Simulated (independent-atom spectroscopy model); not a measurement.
## NaSO₂: microprobe k-ratios

Material: NaSO₂, density 2.402 g/cm³ (from a cell in the Crystallography Open Database). k-ratios are calculated against notional pure-element standards by Monte Carlo with 8000 tracks; absorption is included, secondary fluorescence is not, and H to Be give no line. Absorption of lines under 1 keV comes from tables that are poor there, so their k-ratios are uncertain by tens of per cent; lines near an edge of the matrix are ill-defined too.

Beam 15 keV at normal incidence, take-off angle 52.5°.

| line | mass share (%) | k-ratio | k / mass fraction | escaping fraction | mean depth (nm) |
| --- | --- | --- | --- | --- | --- |
| Na Kα | 26.4 | 0.170 | 0.64 | 0.58 | 820 |
| S Kα | 36.8 | 0.329 | 0.89 | 0.89 | 750 |
| O Kα | 36.8 | 0.178 | 0.48 | 0.33 | 850 |

Run: 0.53 s of CPU time on 1 thread of Intel(R) Xeon(R) Processor @ 2.60GHz (shared host), peak memory 0.87 GiB. The time includes the standards where they had not yet been cached.
